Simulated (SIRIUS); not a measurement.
**CrB2 under changes of volume**

One of the cells (7.817 Å³/atom); the others are scaled copies at fixed shape and fractional positions:

```xyz
3
Lattice="2.9700 0.0000 0.0000 -1.4850 2.5721 0.0000 0.0000 0.0000 3.0700" Properties=species:S:1:pos:R:3 pbc="T T T"
Cr    0.0000    0.0000    0.0000
B     1.4850    0.8574    1.5350
B     0.0000    1.7147    1.5350
```

```yaml
Program: SIRIUS 7.12.0
Functional: PBEsol
Potentials_or_basis: PseudoDojo 0.4.1 PBEsol standard (scalar relativistic)
Cutoff: 1280 eV
Density_cutoff: 5121 eV
k_mesh: 10 × 10 × 9
Occupations: fermi-dirac, width 0.05 eV
Spin: collinear spin, ferromagnetic start
Starting_moments: "[3.0, 0.0, 0.0] μB"
```

```csv
volume (Å³/atom),energy over the lowest point (meV/atom),pressure (GPa),moment (μB per cell)
7.348,3.43,6.4,1.02
7.505,0.00,0.5,1.14
7.661,2.04,-4.8,1.24
7.817,?,?,?
7.974,20.83,-13.7,1.43
8.130,35.66,-16.6,1.62
8.286,53.60,-20.0,1.70
```

What does the run at 7.817 Å³/atom give?

Energy over the lowest point 9.10 meV/atom; pressure -9.6 GPa; moment 1.33 μB per cell.

Worked out: A Birch-Murnaghan fit of order 3 (a polynomial in V^(-2/3)) to the other rows has its minimum at 7.52 Å³/atom with B0 = V·E''(V) = 281 GPa and B' = 6.6 at fixed shape and positions, which overstates the stiffness. It gives 9.32 meV/atom at 7.817 Å³/atom, against the run's 9.10, and -dE/dV = -9.6 GPa, against -9.6. A parabola through the other rows of the moment, of slope 0.729 μB per Å³/atom there, gives 1.35 μB, against the run's 1.33.

Energies are extrapolated to zero smearing.

Caveats: a cell with one magnetic atom can't hold antiferromagnetic order, which such compounds often take.

Time and hardware: 7 timed runs behind this (PBEsol single point; inputs of 3 atoms) took 37 to 44 s of wall time each (median 40 s), on 4 threads of Intel Xeon 6975P-C (Granite Rapids). The hosts were shared with other jobs.
